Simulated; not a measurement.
**GdPt2Si2**

**What was measured.** A cell as deposited of tetragonal GdPt2Si2 (space group P4/nmm), temperature not stated, from the Crystallography Open Database (1991), has a, c = 4.183, 9.813 Å and 17.17 Å³/atom.

Method: PBE, scalar-relativistic; collinear spin; PAW, 420 eV, 6×6×4 k-mesh, Gaussian smearing of 0.05 eV. The datasets are the program's generated set soft_2.

```cif
data_structure
_symmetry_space_group_name_H-M 'P4/nmm:1'
_symmetry_Int_Tables_number 129
_cell_length_a 4.2193
_cell_length_b 4.2193
_cell_length_c 9.8893
_cell_angle_alpha 90.000
_cell_angle_beta 90.000
_cell_angle_gamma 90.000
_cell_volume 176.05
loop_
_atom_site_label
_atom_site_type_symbol
_atom_site_symmetry_multiplicity
_atom_site_Wyckoff_symbol
_atom_site_fract_x
_atom_site_fract_y
_atom_site_fract_z
_atom_site_occupancy
Gd1 Gd 2 c 0.00000 0.50000 0.74619 1
Si1 Si 2 b 0.00000 0.00000 0.50000 1
Si2 Si 2 c 0.00000 0.50000 0.13358 1
Pt1 Pt 2 a 0.00000 0.00000 0.00000 1
Pt2 Pt 2 c 0.00000 0.50000 0.37710 1
```

The chain of runs began from a cell as deposited in COD, expanded in volume.

Magnetic state: ferromagnetic, site spin moments Gd 6.98; Pt 0.08 μB.

The cell above was scaled in volume, and shape and atoms were relaxed at each volume within its symmetry. Energies are counted from the cell above.

```json
{"V (Å³/atom)": "16.64", "ΔE (meV/atom)": "26.4", "P (GPa)": "9.5", "largest moment (μB)": "6.97"}
{"V (Å³/atom)": "16.90", "ΔE (meV/atom)": "13.4", "P (GPa)": "6.5", "largest moment (μB)": "6.97"}
{"V (Å³/atom)": "17.25", "ΔE (meV/atom)": "3.2", "P (GPa)": "3.0", "largest moment (μB)": "6.97"}
{"V (Å³/atom)": "17.61", "ΔE (meV/atom)": "0.0", "P (GPa)": "0.0", "largest moment (μB)": "6.98"}
{"V (Å³/atom)": "17.96", "ΔE (meV/atom)": "3.0", "P (GPa)": "-2.6", "largest moment (μB)": "6.98"}
{"V (Å³/atom)": "18.31", "ΔE (meV/atom)": "11.4", "P (GPa)": "-5.1", "largest moment (μB)": "6.97"}
{"V (Å³/atom)": "18.84", "ΔE (meV/atom)": "33.8", "P (GPa)": "-8.4", "largest moment (μB)": "6.97"}
{"V (Å³/atom)": "19.37", "ΔE (meV/atom)": "66.1", "P (GPa)": "-11.2", "largest moment (μB)": "6.96"}
```

(1) What do the points give for the equilibrium volume, the bulk modulus and its pressure derivative (third-order Birch–Murnaghan)?

Answer:

(1) V0 = 17.61 Å³/atom, B0 = 143 GPa, B0′ isn't fixed: the energies give 4.2, and a fit of the pressures differs by over 0.35.

B0·V0 = 142.7 GPa × 17.61 Å³ = 15.68 eV/atom sets the scale: near the minimum ΔE ≈ ½ B0 V0 x², with x = V/V0 − 1, and a pressure of 1.4 GPa squeezes the volume by about 1 %. At the ends of the curve: x = −5.5 % predicts 23.9 meV/atom and the run gives 26.4; x = +10.0 % predicts 78.0 meV/atom and the run gives 66.1. The lopsidedness is anharmonic: atoms resist being pushed together more than being pulled apart.

**Against experiment.** PBE gives 4.219, 9.889 Å and 17.61 Å³/atom, +2.5 % in volume (+0.8 % in length) from the database's cell. PBE usually overestimates volumes by a few per cent. Spin–orbit coupling, left out, also moves the volume of such heavy elements' compounds.

Without a U the 4f levels of Gd lie too near the Fermi level, so their share of the states there, and what hangs on it, is overstated. For elements this heavy, spin–orbit coupling would shift levels and gaps; it isn't included here. The run wasn't fully tested for a lower electronic state. Site moments are of spin, integrated over atomic spheres. The run is a metal.

Run times: 8 of the runs behind this (inputs of 10 atoms) took 61 to 85 s of wall time each (median 71 s), on 4 threads of Arm Neoverse V2. Launch command: `dft run input.yaml --threads 4 --pin off --max-ram 8192MiB --backend cpu --events-out ev --progress --plain --runs-dir out`. The hosts were shared, so the times are rough. The program was a development build.
